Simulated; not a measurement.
CsCuO, relaxation

Run with:

```bash
dft run input.yaml --threads 2 --pin off --max-ram 4096MiB --backend cpu --events-out ev --progress --plain --runs-dir out
```

The input file (plane waves):

```yaml
crystal:
  lattice:
    - [5.8731647, 0.0, 0.0]
    - [2.93658235, -5.09658079, -5.06372532]
    - [2.93658235, 5.09658079, -5.06372532]
  atoms:
    - { symbol: O, position: [0.125, 0.0011, 0.7489] }
    - { symbol: O, position: [0.625, 0.5011, 0.2489] }
    - { symbol: O, position: [0.375, 0.4989, 0.7511] }
    - { symbol: O, position: [0.875, 0.9989, 0.2511] }
    - { symbol: Cu, position: [0.0, 0.0, 0.0] }
    - { symbol: Cu, position: [0.5, 0.5, 0.5] }
    - { symbol: Cu, position: [0.25, 0.75, 0.75] }
    - { symbol: Cu, position: [0.75, 0.25, 0.25] }
    - { symbol: Cs, position: [0.125, 0.5465, 0.2035] }
    - { symbol: Cs, position: [0.625, 0.0465, 0.7035] }
    - { symbol: Cs, position: [0.375, 0.9535, 0.2965] }
    - { symbol: Cs, position: [0.875, 0.4535, 0.7965] }
  symmetry: { detect: false, time_reversal: true }
kpoints:
  mp_grid: { grid: [4, 4, 4], shift: [0, 0, 0] }
magnetization:
  spin_polarized: true
scf:
  occupations: { method: methfessel_paxton, width: 0.0123 }
  lower_state_search: "off"
hamiltonian:
  pseudopotentials: { kind: paw }
  xc: r2scan
basis:
  ecutwfc: 500
  fft_grid_basis: typed
relax:
  max_steps: 60
  cell: { p_target: 0.0 }
  f_tol: 0.03
output:
  forces: true
  stress: true
  eigenvalues: true
  bader: true
  populations: true
  elf: true
  write_potential: true
  volumetric_format: npy
  dos:
    e_range: [-12, 8]
    de: 0.05
    projected: { site_lists: { Cs: [Cs], Cu: [Cu], O: [O] } }
checkpoint:
  read: saved_state
```

Origin of the cell: a database entry, scaled a little.

The saved state is a converged single point of the same cell.

The program first moved the atoms by about 0.01 Å at random, to leave a saddle point that the symmetry would hold.

Steps («new basis» is an SCF on plane waves selected anew at the same cell):

```csv
step,ΔF (meV/atom),max force component (eV/Å),P (GPa),volume (Å³),SCF iterations,step was
1,0.0,0.284,0.73,303.15,10,accepted
2,-9.4,0.192,0.18,314.14,12,accepted
3,-10.1,0.137,0.07,314.09,8,accepted
4,-10.7,0.006,0.00,313.07,8,accepted
5,-10.9,0.005,0.00,313.07,10,new basis
```

Step 1, with forces in eV/Å:

```xyz
12
Lattice="5.873 0.000 0.000 2.937 -5.097 -5.064 2.937 5.097 -5.064" Properties=species:S:1:pos:R:3:forces:R:3 pbc="T T T" step=1
O     2.937    3.801   -3.800    0.010   -0.044    0.031
O     5.875   -1.277   -3.794   -0.022   -0.149   -0.094
O     5.869    1.294   -6.326   -0.006    0.082   -0.169
O     8.811   -3.805   -6.322    0.000    0.095   -0.022
Cu    0.006    0.004    0.007   -0.013   -0.030   -0.039
Cu    5.872    0.010   -5.065   -0.007   -0.097    0.093
Cu    5.865    0.000   -7.601    0.031    0.045    0.096
Cu    5.866    0.007   -2.532    0.030    0.070    0.107
Cs    2.930   -1.749   -3.790    0.018   -0.258   -0.004
Cs    5.882    3.350   -3.794   -0.028   -0.260   -0.006
Cs    5.878   -3.345   -6.338   -0.013    0.261    0.007
Cs    8.807    1.739   -6.331   -0.001    0.284    0.001
```

Step 2, with forces in eV/Å:

```xyz
12
Lattice="5.962 0.000 0.000 2.981 -5.215 -5.052 2.981 5.215 -5.052" Properties=species:S:1:pos:R:3:forces:R:3 pbc="T T T" step=2
O     2.981    3.917   -3.789   -0.002   -0.120    0.016
O     5.962   -1.285   -3.786   -0.005   -0.192   -0.062
O     5.960    1.297   -6.313   -0.004    0.145   -0.111
O     8.945   -3.921   -6.308   -0.003    0.150   -0.020
Cu    0.004    0.002    0.006   -0.010   -0.015   -0.024
Cu    5.961    0.007   -5.053   -0.002   -0.067    0.060
Cu    5.957    0.000   -7.580    0.014    0.033    0.067
Cu    5.958    0.003   -2.525    0.016    0.058    0.071
Cs    2.981   -1.968   -3.785   -0.002    0.058   -0.004
Cs    5.961    3.248   -3.789    0.001    0.056    0.004
Cs    5.964   -3.246   -6.316   -0.002   -0.050    0.004
Cs    8.942    1.971   -6.314   -0.002   -0.056   -0.001
```

Step 3, with forces in eV/Å:

```xyz
12
Lattice="5.967 0.000 0.000 2.983 -5.230 -5.033 2.983 5.229 -5.033" Properties=species:S:1:pos:R:3:forces:R:3 pbc="T T T" step=3
O     2.984    3.926   -3.774   -0.001   -0.088    0.009
O     5.966   -1.294   -3.773   -0.003   -0.137   -0.043
O     5.965    1.304   -6.290   -0.002    0.104   -0.074
O     8.951   -3.928   -6.287   -0.002    0.109   -0.016
Cu    0.003    0.002    0.004   -0.007   -0.014   -0.015
Cu    5.966    0.006   -5.034   -0.002   -0.044    0.042
Cu    5.963    0.000   -7.551    0.008    0.025    0.046
Cu    5.964    0.003   -2.515    0.009    0.041    0.048
Cs    2.983   -1.951   -3.775   -0.001    0.010    0.000
Cs    5.966    3.279   -3.773    0.000    0.008    0.001
Cs    5.967   -3.275   -6.291    0.001   -0.008    0.002
Cs    8.948    1.954   -6.291    0.000   -0.007   -0.001
```

Step 5, with forces in eV/Å:

```xyz
12
Lattice="5.963 0.000 0.000 2.982 -5.267 -4.983 2.982 5.268 -4.983" Properties=species:S:1:pos:R:3:forces:R:3 pbc="T T T" step=5
O     2.981    3.951   -3.736    0.000   -0.005    0.000
O     5.963   -1.316   -3.736    0.000   -0.005    0.000
O     5.963    1.322   -6.228    0.000    0.005    0.000
O     8.945   -3.945   -6.227    0.000    0.005    0.000
Cu    0.000    0.002    0.001    0.000    0.000   -0.001
Cu    5.963    0.003   -4.982    0.000   -0.001    0.001
Cu    5.963    0.003   -7.473    0.000    0.000    0.000
Cu    5.963    0.003   -2.490    0.000    0.000    0.000
Cs    2.981   -1.964   -3.736    0.000   -0.002    0.000
Cs    5.963    3.303   -3.736    0.000   -0.002    0.000
Cs    5.963   -3.298   -6.227    0.000    0.002    0.000
Cs    8.944    1.970   -6.228    0.000    0.002    0.000
```

```yaml
Free_energy_lowered_by: 10.9 meV/atom
Volume_change: 3.28 %
Final_pressure: 0.00 GPa
Relaxation_steps_listed: 5
Gap_on_the_mesh: 1.34 eV
```

Caveats: spin is on but no moment was typed; the displaced walk ended near the symmetry of the start; the program displaced the start to leave a saddle point.

The run took 13 min on 2 threads of Arm Neoverse V2 (shared host), peak memory 2.1 GiB, from a saved density.
